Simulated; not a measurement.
NbRu: the change of pressure and energy less free atoms with volume per atom

Results calculated with an electronic-structure code, not measured. Periodic Kohn-Sham DFT of a crystal at fixed atoms; pressure and stress are positive in compression; the energy is the free energy less that of spherical unpolarised free atoms; site moments are those in the method's own spheres, positive along +z.

Cell of the first row (space group P4/mmm, No. 123):
```
NbRu
1.0
      2.9393     0.0000     0.0000
      0.0000     2.9393     0.0000
      0.0000     0.0000     3.3116
Nb Ru
1 1
Direct
  0.00000 0.00000 0.00000
  0.50000 0.50000 0.50000
```

Settings of every row: method all-electron LAPW; functional PBE; relativity scalar; k mesh 11x11x10; filling fermi-dirac; smearing width 0.05 eV; basis error target 0.5 meV/atom; nucleus gaussian.

Atom start moment: 0 on all atoms.

```
row  volume per atom (Å³)  pressure (GPa)  energy less free atoms (eV/atom)
  1                14.305          32.832                           -9.7419
  2                14.906               ?                                 ?
  3                 15.21          12.925                           -9.8684
  4                15.514           7.465                           -9.8876
  5                16.123          -1.936                           -9.8975
```

Question: what pressure and energy less free atoms should row 2 give?

Worked fit of pressure. Take u = (V_r/V)^(2/3) − 1 with V_r = 15.362 Å³ an atom, which is twice the finite (Eulerian) strain; such expansions in the strain, on which the Birch-Murnaghan equation of state is built, carry the rest volume and the bulk modulus. The shown rows have u = 0.04867, 0.00665, -0.00654, -0.03172. Least squares give pressure = 10.1253 + 414.278 × u + 1073.75 × u² GPa; a straight line predicts inner rows, each left out in turn, worse (root mean square 1.1 against 0.0062 GPa). The rows lie off it by 0.000, -0.003, 0.003, -0.001. The pressure vanishes at u = -0.0262, or V = 15.99 Å³ an atom, and there the bulk modulus at fixed shape and fractions is B = −V dP/dV = (2/3)(1 + u) dP/du = 232 GPa. Letting shape and atoms relax would as a rule lower it, by much in layered, chain or molecular crystals. The withheld row has u = 0.02029, so the fit gives 10.1253 + 414.278 × (0.02029) + 1073.75 × (0.02029)² = 18.973 GPa.

The calculation gave 18.964 GPa. The fit lies 0.009 GPa (0.026 % of the column's range) above it; its largest miss of a shown row is 0.003 GPa.

Worked fit of energy less free atoms. Take u = (V_r/V)^(2/3) − 1 with V_r = 15.362 Å³ an atom, which is twice the finite (Eulerian) strain; such expansions in the strain, on which the Birch-Murnaghan equation of state is built, carry the rest volume and the bulk modulus. The shown rows have u = 0.04867, 0.00665, -0.00654, -0.03172. Least squares give energy less free atoms = −9.8793 + 1.461 × u + 27.985 × u² eV/atom; a straight line predicts inner rows, each left out in turn, worse (root mean square 0.028 against 0.00012 eV/atom). The rows lie off it by 0.0000, -0.0001, 0.0001, 0.0000. Its lowest point lies at u = -0.0261, or V = 15.98 Å³ an atom, and the curvature there gives the bulk modulus at fixed shape and fractions, B = (4/9)(1 + u)² E″(u)/V = 236 GPa. Letting shape and atoms relax would as a rule lower it, by much in layered, chain or molecular crystals. The withheld row has u = 0.02029, so the fit gives −9.8793 + 1.461 × (0.02029) + 27.985 × (0.02029)² = -9.8381 eV/atom.

The calculation gave -9.8382 eV/atom. The fit lies 0.0001 eV/atom (0.064 % of the column's range) above it, one unit of the last digit.

Cost: 5 timed runs behind this (inputs of 2 atoms) needed 25 to 33 s of wall time each (median 25 s), on one thread (processor not recorded). Launch command: `dft run input.yaml --threads 1 --pin off --max-ram 2048MiB --backend cpu --events-out ev --progress --plain --runs-dir out`. The program was a development build.
